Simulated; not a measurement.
IrO2:

```
Ir O
1.0
     4.90337    0.00000    0.00000
     0.00000    4.90337    0.00000
     0.00000    0.00000    4.90337
Ir O
4 8
Direct
  0.00000 0.00000 0.00000
  0.00000 0.50000 0.50000
  0.50000 0.00000 0.50000
  0.50000 0.50000 0.00000
  0.34987 0.34987 0.34987
  0.65013 0.84987 0.15013
  0.15013 0.65013 0.84987
  0.84987 0.15013 0.65013
  0.65013 0.65013 0.65013
  0.34987 0.15013 0.84987
  0.84987 0.34987 0.15013
  0.15013 0.84987 0.34987
```

Measurements of this composition are mostly on another form, of space group No. 136.

Base run:

| Property | Result |
| --- | --- |
| Program | unnamed code |
| Functional | PBE |
| Potentials or basis | built-in PAW |
| Cutoff | 420 eV (not typed: the program's choice for these potentials) |
| k mesh | 6 × 6 × 6 |
| Occupations | gaussian, width 0.014 eV |
| Spin | no spin polarisation |

Its results: band gap on the k mesh none (metal or under the smearing width); pressure 2.8 GPa; largest force 0.028 eV/Å.

The run is repeated on the same cell with these changes: functional from PBE to r2SCAN; cutoff from 420 eV (not typed: the program's choice for these potentials) to 500 eV (not typed: the program's choice for these potentials); occupations from gaussian, width 0.014 eV to fermi-dirac, width 0.05 eV. What comes out?

Band gap on the k mesh none (metal or under the smearing width); pressure -4.6 GPa; largest force 0.083 eV/Å.

Caveats: spin-orbit coupling is left out, which moves the levels of the heavy elements (some runs); the PAW data sets come from PBE, with cores solved anew for the run's functional, which leaves a small shift of forces and pressure (some runs).

Wall times with 12 atoms in the input: PBE single point, 3.8 s; r2SCAN band structure, 21 s. They ran on 4 threads of Arm Neoverse V2. Launch command: `dft run input.yaml --threads 4 --pin off --max-ram 11264MiB --backend cpu --events-out ev --progress --plain --runs-dir out`. This isn't a like-for-like benchmark. The hosts were shared, and the program was a development build.
